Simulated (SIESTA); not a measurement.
PbClF (Matlockite) under changes of volume

One of the cells (20.315 Å³/atom); the others are scaled copies at fixed shape and fractional positions:

```
Pb Cl F
1.0
     4.10600    0.00000    0.00000
     0.00000    4.10600    0.00000
     0.00000    0.00000    7.23000
Pb Cl F
2 2 2
Cartesian
  2.0530 0.0000 5.7840
  0.0000 2.0530 1.4460
  2.0530 0.0000 2.5305
  0.0000 2.0530 4.6995
  2.0530 2.0530 0.0000
  0.0000 0.0000 0.0000
```

| Quantity | Value |
| --- | --- |
| Program | SIESTA 5.4.2 |
| Functional | LDA |
| Potentials or basis | PseudoDojo 0.4 standard (LDA files) |
| Basis | DZP (energy shift 0.003 Ry; two zetas on semicore shells) |
| Grid cutoff | 800 Ry |
| Energy shift | 0.003 Ry |
| k mesh | 5 × 5 × 3 |
| Occupations | fermi-dirac, width 0.05 eV |
| Spin | no spin polarisation |

| volume (Å³/atom) | energy over the lowest point (meV/atom) | pressure (GPa) | gap on the mesh (eV) | largest force (eV/Å) |
| --- | --- | --- | --- | --- |
| 19.096 | ? | ? | ? | ? |
| 19.503 | 0.00 | -0.4 | 3.35 | 0.486 |
| 19.909 | 2.95 | -1.8 | 3.35 | 0.365 |
| 20.315 | 9.30 | -3.1 | 3.36 | 0.251 |
| 20.722 | 18.69 | -4.2 | 3.34 | 0.147 |
| 21.128 | 30.76 | -5.2 | 3.32 | 0.068 |
| 21.534 | 45.19 | -6.1 | 3.30 | 0.090 |

Problem. What does the run at 19.096 Å³/atom give?

Solution. Energy over the lowest point 0.85 meV/atom; pressure 1.2 GPa; gap on the mesh 3.33 eV; largest force 0.619 eV/Å.

Worked out: A Birch-Murnaghan fit of order 3 (a polynomial in V^(-2/3)) to the other rows has its minimum at 19.39 Å³/atom, just outside them, with B0 = V·E''(V) = 75 GPa and B' = 4.7 at fixed shape and positions, which overstates the stiffness. It gives 0.89 meV/atom at 19.096 Å³/atom, against the run's 0.85, and -dE/dV = 1.2 GPa, against 1.2. A parabola through the other rows of the gap, of slope 0.94 eV per unit of ln V there, extrapolates to 3.33 eV, against the run's 3.33.

Energies are extrapolated to zero smearing.

Caveats: spin-orbit coupling is left out, which as a rule narrows the gap of such compounds by several tenths of an eV; an odd mesh through Γ misses points on the zone boundary, where band edges often lie; the basis of atomic orbitals isn't converged, which shifts pressures, moduli and gaps.

Run times: 7 timed runs behind this (LDA single point; inputs of 6 atoms) needed 68 to 81 s of wall time each (median 74 s), on one thread of Intel Xeon 6975P-C (Granite Rapids). Launch command of the longest: `siesta < PbClF.fdf > PbClF.out 2>&1`. The hosts were shared with other jobs, which can slow a run.
